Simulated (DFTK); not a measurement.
Write the native input for DFTK 0.8.2 that does the following.

- Task: band structure
- Functional: PBEsol
- Potentials or basis: dojo.nc.sr.pbesol.v0_4_1.standard.upf (PBEsol)
- Cutoff: 1088 eV
- k mesh: 5 × 5 × 2
- Occupations: fermi-dirac, width 0.05 eV
- Spin: no spin polarisation
- Valence electrons: Hf 12, Te 16
- SCF tolerance on the density: 1e-06

The system is HfTe2.

```
CELL_PARAMETERS angstrom
3.99240 0.00000 0.00000
-1.99620 3.45752 0.00000
0.00000 0.00000 7.03236
ATOMIC_POSITIONS crystal
Hf 0.00000 0.00000 0.00000
Te 0.66667 0.33333 0.75270
Te 0.33333 0.66667 0.24730
```

The cell is a database's computed one.

The input as run:

run.jl

```julia
using DFTK
using PseudoPotentialData
using Unitful, UnitfulAtomic
using LinearAlgebra, Printf
using AtomsBase
include("save.jl")
disable_threading()

cell = [[3.9924001523, 0.0, 0.0],
        [-1.9962000762, 3.457519954, 0.0],
        [0.0, 0.0, 7.03236271]]u"Å"
system = periodic_system([:Hf => [0.0, 0.0, 0.0],
                          :Te => [0.6666666667, 0.3333333333, 0.75269935],
                          :Te => [0.3333333333, 0.6666666667, 0.24730065]],
                         cell; fractional=true)
lattice   = austrip.(hcat(cell_vectors(system)...))
symbols   = atomic_symbol(system, :) .|> Symbol
positions = [lattice \ austrip.(position(system, i)) for i in 1:length(system)]
pseudopotentials = PseudoFamily("dojo.nc.sr.pbesol.v0_4_1.standard.upf")
elements = Dict(s => ElementPsp(s, pseudopotentials) for s in unique(symbols))
atoms    = [elements[s] for s in symbols]

build_model(lattice, positions; symmetries=true) =
    model_DFT(lattice, atoms, positions;
              functionals=PBEsol(),
              temperature=austrip(0.05u"eV"),
              smearing=Smearing.FermiDirac(),
              symmetries)
Ecut  = 40.0  # hartree
kgrid = [5, 5, 2]
tol   = 1e-6
to_GPa = ustrip(uconvert(u"GPa", 1u"hartree/bohr^3"))

model = build_model(lattice, positions)
basis = PlaneWaveBasis(model; Ecut, kgrid)
display(basis)
scfres = self_consistent_field(basis;
                               tol,
                               nbandsalg=AdaptiveBands(model; n_bands_converge=28))
display(scfres.energies)
@printf "Fermi level: %.6f eV\n" ustrip(auconvert(u"eV", something(scfres.εF, NaN)))
forces = compute_forces_cart(scfres)
println("Forces (eV/Å)")
for (s, f) in zip(symbols, forces)
    @printf "%-3s %12.6f %12.6f %12.6f\n" s ustrip.(auconvert.(u"eV/Å", f))...
end
stress = compute_stresses_cart(scfres)
println("Stress (GPa)")
display(round.(stress * to_GPa; digits=4))
println("Levels at the first k-point (eV): ", round.(ustrip.(auconvert.(u"eV", scfres.eigenvalues[1][1:scfres.n_bands_converge])); digits=4))
save_scf!(scfres; forces, stress)

points = Dict("G" => [0.0, 0.0, 0.0], "A" => [0.0, 0.0, 0.5], "H" => [0.3333333333, 0.3333333333, 0.5], "K" => [0.3333333333, 0.3333333333, 0.0], "L" => [0.5, 0.0, 0.5], "M" => [0.5, 0.0, 0.0])
segments = [("G", "M", 6), ("M", "K", 4), ("K", "G", 7), ("G", "A", 3), ("A", "L", 6), ("L", "H", 4), ("H", "A", 7), ("L", "M", 3), ("K", "H", 3)]
kcoords = vcat([[points[a] + t * (points[b] - points[a]) for t in range(0, 1, n)] for (a, b, n) in segments]...)
bands = compute_bands(scfres, ExplicitKpoints(kcoords); n_bands=30, tol=1e-5)
for (k, ε) in zip(bands.basis.kpoints, bands.eigenvalues)
    @printf "%d %8.4f %8.4f %8.4f " k.spin k.coordinate...
    println(join([@sprintf("%9.4f", e) for e in ustrip.(auconvert.(u"eV", ε .- scfres.εF))]))
end
results["band_energies"] = rows(bands.eigenvalues); results["band_kpoints"] = rows(kcoords)
```

Potentials or basis: dojo.nc.sr.pbesol.v0_4_1.standard.upf (PBEsol).

The run is started by

```sh
$ julia --threads=1 run.jl  # save.jl only writes the numbers to a file and isn't shown; printed stress counts tension as positive; times include loading and compiling
```

It gave:

```yaml
Pressure: -2.0 GPa
Largest_force: 0.018 eV/Å
Band_gap_on_the_k_mesh: none (metal or under the smearing width)
```

Caveat: the k mesh is coarse (spacing up to 0.45 Å⁻¹), so the values aren't converged; spin-orbit coupling is left out, which moves the levels of the heavy elements; this functional lacks dispersion, which binds the layers, so the pressure and a relaxed spacing across them are unreliable.

Wall time 4 min on 1 thread of Intel(R) Xeon(R) Platinum 8488C (Sapphire Rapids), on a shared host, peak memory 2.4 GiB.
